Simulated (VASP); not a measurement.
Crystal: FePbO3.

```
CELL_PARAMETERS angstrom
3.94754 0.00000 0.00000
0.00000 3.94754 0.00000
0.00000 0.00000 3.94754
ATOMIC_POSITIONS crystal
Pb 0.00000 0.00000 0.00000
Fe 0.50000 0.50000 0.50000
O 0.00000 0.50000 0.50000
O 0.50000 0.00000 0.50000
O 0.50000 0.50000 0.00000
```

Measurements of this composition are mostly on another form, of space group No. 63.

| Item | Value |
| --- | --- |
| Program | VASP 6.6.1 |
| Task | relaxation of cell and atoms |
| Functional | optB88-vdW |
| Potentials or basis | VASP PAW PBE potentials, release 64 (Pb_d, Fe, O) |
| Cutoff | 600 eV |
| k mesh | 5 × 5 × 5 |
| Occupations | fermi-dirac, width 0.05 eV |
| Spin | collinear spin, ferromagnetic start |
| Starting moments | [0.0, 3.0, 0.0, 0.0, 0.0] μB |

At the start: pressure -8.3 GPa; volume 12.30 Å³/atom.

Q: Where does the relaxation end?

A: Over 4 steps the energy falls by 26.2 meV/atom and the volume is 11.48 Å³/atom (-6.7 %); space group Pm-3m (No. 221, to 0.05 Å); moment 3.08 μB per cell.

Step by step:
```tsv
step	energy change (eV)	largest force (eV/Å)	pressure (GPa)	volume (Å³)
1	0.0000	0.0000	-8.31	61.51
2	-0.1131	0.0000	4.29	56.01
3	-0.1308	0.0000	0.32	57.26
4	-0.1309	0.0000	-0.10	57.40
```

Final structure:
```xyz
5
Lattice="3.8575 0.0000 0.0000 0.0000 3.8575 0.0000 0.0000 0.0000 3.8575" Properties=species:S:1:pos:R:3 pbc="T T T"
Pb    0.0000    0.0000    0.0000
Fe    1.9288    1.9288    1.9288
O     0.0000    1.9288    1.9288
O     1.9288    0.0000    1.9288
O     1.9288    1.9288    0.0000
```

Caveat: the PAW data sets were made with another functional, which shifts forces and pressure a little; a cell with one magnetic atom can't hold antiferromagnetic order, which such compounds often take.

The optB88-vdW cell relaxation behind this (5 atoms in its input) took 4.8 min on one MPI rank of Intel Xeon Platinum 8259CL (Skylake/Cascade Lake). The command was `mpirun -np 1 vasp_std > vasp.out`. The host was shared with other jobs.
